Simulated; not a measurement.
Stress against strain in CdS

```yaml
crystal:
  lattice:
    - [4.13480, 0.00000, 0.00000]
    - [-2.06740, 3.58084, 0.00000]
    - [0.00000, 0.00000, 6.74900]
  atoms:
    - { symbol: Cd, position: [0.33333, 0.66667, 0.00000] }
    - { symbol: Cd, position: [0.66667, 0.33333, 0.50000] }
    - { symbol: S, position: [0.33333, 0.66667, 0.38500] }
    - { symbol: S, position: [0.66667, 0.33333, 0.88500] }
```

Atom numbers follow the list: Cd1, Cd2, S3, S4.

The conventional cell has a = 4.135 Å, b = 4.135 Å, c = 6.749 Å, α = 90.00°, β = 90.00°, γ = 120.00°. Cd (atom 1) has 4 S at 2.51 to 2.60 Å as nearest neighbours. S (atom 3) has 4 Cd at 2.51 to 2.60 Å as nearest neighbours.

The cell comes from COD entry 9008862, which wasn't checked; take it as a given geometry. It differs from other determinations.

Theory: DFT, LDA, all-electron LAPW, scalar-relativistic.

Settings: a Γ-centred 8×8×4 k mesh, Fermi–Dirac smearing of 0.02 eV, basis error target 1 meV/atom, no spin polarisation.

The strain is applied along the Cartesian axes of the cell as listed (the other components stay zero). Fractional coordinates are held (clamped ions).

σ is the change of stress from the unstrained cell, whose pressure is -2.70 GPa (positive in compression); in σ tension is positive, so slopes are stress–strain coefficients at that pressure.

Only quantities that a quadratic follows smoothly over the whole series are listed; rougher ones are left out.

```tsv
εxx = εyy	σzz (GPa)	σxx (GPa)
-0.0200	-0.93	-3.53
-0.0100	-0.44	-1.65
0.0000	0.00	0.00
0.0200	0.76	2.73
```

Problem. Fit the series and read off the stiffness at zero strain.

Solution. Least-squares fits y = p0 + p1 x + p2 x² to the rows give σzz (GPa): p1 = 42.2, p2 = -220; σxx (GPa): p1 = 156, p2 = -1000. So C13 + C23 = 42 GPa and C11 + C12 = 156 GPa, for these axes.

Problem. One run, at εxx = εyy = 0.0100, is withheld. Predict its row.

Solution. The fits give 0.40, 1.47; the run gave 0.40, 1.46.

Timing: 5 timed runs behind this (inputs of 4 atoms) took 59 s to 2.3 min of wall time each (median 62 s), on one thread of Arm Neoverse V1 or Arm Neoverse V2. Launch command: `dft run input.yaml --threads 1 --pin off --max-ram 4096MiB --backend cpu --events-out ev --progress --plain --runs-dir out`. The hosts were shared with other jobs. The program was a development build.
